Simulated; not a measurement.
## GdS, space group Fm-3m: a scan of the Hubbard U, step by step

Computed with an electronic-structure code through its Python package.

Run as a notebook:

In [1]:
```python
import warnings

import dft
import numpy as np

SMEARING = "methfessel_paxton"
FUNCTIONAL = "pbesol"
```

In [2]:
```python
def count_gap(report):
    # lowest empty less highest filled band, counting bands; zero where they overlap
    return max(report.get("gap_by_band_count_ev") or 0.0, 0.0)
```

In [3]:
```python
warnings.simplefilter("ignore", dft.DeckWarning)
```

In [4]:
```python
system = (
    dft.Lattice.of((0.0, 2.795598, 2.795598), (2.795598, 0.0, 2.795598), (2.795598, 2.795598, 0.0))
    .atom("Gd", (0.0, 0.0, 0.0))
    .atom("S", (0.5, 0.5, 0.5))
    .moments(Gd=4.9)
)
```

In [5]:
```python
system.resolved().sites[-1]
```
Out [5]:
```text
Site(symbol='S', position=(0.5, 0.5, 0.5), moment=None, axis=None, held=None, saved=None)
```

In [6]:
```python
setup = (
    system.calculation()
    .kpoints(7)
    .basis(16 * dft.Ha)
    .occupations(SMEARING)
    .functional(FUNCTIONAL)
    .spin("collinear")
    .band_table()
)
rows = []
for u in [2.0, 4.0, 6.0, 8.0]:
    summary = setup.hubbard("Gd", "f", u_eff=u).run(threads=1, backend="cpu").report
    shell = summary["hubbard"]["n_scf"]
    rows.append((u, count_gap(summary), sum(shell) / len(shell), max(abs(m) for m in summary["site_moments_mub"]), summary["n_iterations"]))
for row in rows:
    print("; ".join(f"{name} = {round(v, 4) if isinstance(v, float) else v}" for name, v in zip(["U_eff eV", "gap by band count eV", "Gd f occupation (projector)", "largest moment muB", "iterations"], row)))
```
```text
U_eff eV = 2.0; gap by band count eV = 0.0; Gd f occupation (projector) = 7.1206; largest moment muB = 6.8967; iterations = 12
U_eff eV = 4.0; gap by band count eV = 0.0; Gd f occupation (projector) = 7.0514; largest moment muB = 7.0077; iterations = 12
U_eff eV = 6.0; gap by band count eV = 0.0; Gd f occupation (projector) = 7.0309; largest moment muB = 7.0264; iterations = 11
U_eff eV = 8.0; gap by band count eV = 0.0; Gd f occupation (projector) = 7.0197; largest moment muB = 7.0516; iterations = 12
```

From U = 2 to 8 eV the largest site moment goes from 6.90 to 7.05 μB.

Open f shells: with a Hubbard U, without spin-orbit coupling; the state reached hangs on the start and needn't be the lowest. For a metal this k-point mesh is coarse: on a finer one energies can move by several to tens of meV an atom and pressures by half a GPa or more, differences at one mesh by less. A gap by band count of zero or less means overlapping bands, a metal. The structure comes from a database of computed cells and needn't be a stable or known phase. Gaps and levels are Kohn-Sham values on a finite set of k-points, without spin-orbit coupling. Shell occupations and the effect of U depend on the projectors; a run with no .spin step is spin-unpolarised, and each U may end in a state that isn't the lowest. The script silences the warnings on its input, which a real study should read. The whole script took 22 s on 1 thread of Intel(R) Xeon(R) Platinum 8375C CPU @ 2.90GHz (Ice Lake), with other jobs on the host, peak memory 0.47 GiB.
